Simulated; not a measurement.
# ZrAl: convergence and cost

An exercise on one series of results from a longer session: the logs are not shown, and one member is left open.

Computed with an electronic-structure code (DFT r2SCAN, scalar-relativistic, plane waves, PAW, unless a step's input says otherwise).

1 further run of the same task is left out (it didn't finish).

## The starting structure

Symmetry: Cmcm, No. 63, orthorhombic system. The conventional cell has a = 3.379 Å, b = 10.896 Å, c = 4.263 Å, α = 90.00°, β = 90.00°, γ = 90.00°. Zr (site symmetry m2m) is surrounded by 7 Al at 2.88 to 3.03 Å. Al (site symmetry m2m) has 2 Al at 2.64 Å and 7 Zr at 2.88 to 3.03 Å as nearest neighbours.

Coordinates:

```cif
data_structure
_symmetry_space_group_name_H-M 'Cmcm'
_symmetry_Int_Tables_number 63
_cell_length_a 3.3787
_cell_length_b 10.8957
_cell_length_c 4.2631
_cell_angle_alpha 90.000
_cell_angle_beta 90.000
_cell_angle_gamma 90.000
_cell_volume 156.94
loop_
_atom_site_label
_atom_site_type_symbol
_atom_site_symmetry_multiplicity
_atom_site_Wyckoff_symbol
_atom_site_fract_x
_atom_site_fract_y
_atom_site_fract_z
_atom_site_occupancy
Zr1 Zr 4 c 0.00000 0.84068 0.75000 1
Al1 Al 4 c 0.00000 0.57128 0.75000 1
```

The structure comes from the Materials Project (structure only); it is used as listed.

The first run:

input.yaml reads:

```yaml
crystal:
  lattice:
    - [1.6893391138, -5.4478354898, 0.0]
    - [1.6893391138, 5.4478354898, 0.0]
    - [0.0, 0.0, 4.26310547]
  atoms:
    - { symbol: Zr, position: [0.15932134, 0.84067866, 0.75] }
    - { symbol: Zr, position: [0.84067866, 0.15932134, 0.25] }
    - { symbol: Al, position: [0.42872252, 0.57127748, 0.75] }
    - { symbol: Al, position: [0.57127748, 0.42872252, 0.25] }
basis:
  ecutwfc: 500
kpoints:
  mp_grid: { grid: [6, 6, 4] }
hamiltonian:
  xc: r2scan
scf:
  occupations: { method: gaussian, width: 0.1 }
output:
  forces: true
  stress: true
  eigenvalues: true
```

Steps of the session up to this table: Quick check of gap, pressure and forces; The base run, for reference; K-point mesh: 1×1×1; K-point mesh: 2×2×2; K-point mesh: 4×4×2; K-point mesh: 4×4×4; K-point mesh set to 6×6×4; K-point mesh set to 8×8×6; K-point mesh set to 10×10×8.

One of the session's tables, all rows but one given; the rest of the session is left out.

| mesh | ΔE (meV/atom) | largest change of a force component (eV/Å) |
| --- | --- | --- |
| 1×1×1 | 609 | 3.200 |
| 2×2×2 | ? | ? |
| 4×4×2 | 56.6 | 0.249 |
| 4×4×4 | -6.22 | 0.077 |
| 6×6×4 | 7.38 | 0.049 |
| 8×8×6 | -3.47 | 0.033 |
| 10×10×8 | 0.40 | 0.046 |
| 14×14×10 | 0.00 | 0.000 |

Estimate the missing values for 2×2×2.

The run gave: ΔE (meV/atom): -163; largest change of a force component (eV/Å): 0.644. In the column «ΔE (meV/atom)» it is the lowest.

Caveats from the session: The error changes sign along the series, since a k mesh isn't variational, and a metal needs dense meshes to resolve its Fermi surface. Warnings in the runs' records: band edges overlap.

Timing: 9 of the runs behind this (r2SCAN single point; inputs of 4 atoms) took 3 to 35 s of wall time each (median 5 s), on 2 threads (processor not recorded). The program was a development build.
